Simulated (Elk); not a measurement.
## A series in volume per atom on HgTe

All results are calculated (Elk 11.2.3 patched). All-electron APW+lo DFT of a crystal at fixed atoms; charges and moments inside the muffin-tin spheres and between them, moments signed along the start.

Cell of the first row (space group Fm-3m, No. 225):
```
HgTe
1.0
      0.0000     2.8619     2.8619
      2.8619     0.0000     2.8619
      2.8619     2.8619     0.0000
Hg Te
1 1
Direct
  0.00000 0.00000 0.00000
  0.50000 0.50000 0.50000
```

Settings of every row: method all-electron APW+lo; functional PBE; relativity scalar; k mesh 10x10x10; filling fermi-dirac; smearing width 0.0816 eV; radius times cutoff 8; density cutoff 16 1/bohr; wave l max 10; potential l max 7; inner l max 3; radial mesh scale 2; empty states per atom 8; radial step 4; loop limit 120; point nuclei yes; added local orbitals none.

Atom:
| element | start moment (sign of the seed field) | sphere radius (Å) |
| --- | --- | --- |
| Hg | 0 | 1.397 |
| Te | 0 | 1.2965 |

Limits: no spin-orbit coupling on heavy atoms.

| row | volume per atom (Å³) | interstitial charge (electrons) |
| --- | --- | --- |
| 1 | 23.439 | 3.7099 |
| 2 | 23.938 | 3.7557 |
| 3 | 24.437 | 3.7984 |
| 4 | 24.686 | 3.8185 |
| 5 | 24.935 | ? |
| 6 | 25.185 | 3.8566 |
| 7 | 25.434 | 3.8746 |
| 8 | 25.933 | 3.9087 |
| 9 | 26.432 | 3.9406 |

Question: what interstitial charge should row 5 give?

Worked fit of interstitial charge. Take t = volume per atom − 25, in Å³. The shown rows have t = -1.561, -1.062, -0.563, -0.314, 0.185, 0.434, 0.933, 1.432. Least squares give interstitial charge = 3.84282 + 0.076183 × t − 0.005653 × t² electrons; a straight line predicts inner rows, each left out in turn, worse (root mean square 0.004 against 0.00028 electrons). The rows lie off it by -0.0002, 0.0002, 0.0003, 0.0002, -0.0001, -0.0002, -0.0003, 0.0003, a smooth pattern that one more power would take up: the form is only approximate. The withheld row has t = -0.065, so the fit gives 3.84282 + 0.076183 × (-0.065) − 0.005653 × (-0.065)² = 3.8378 electrons.

The calculation gave 3.8378 electrons. The fit meets it to the printed digit.

Time and hardware: 9 timed runs behind this (inputs of 2 atoms) took 54 s to 1.9 min of wall time each (median 56 s), on one thread of Arm Neoverse N1. Launch command: `OMP_NUM_THREADS=1 elk`. The hosts were shared, so the times are rough.
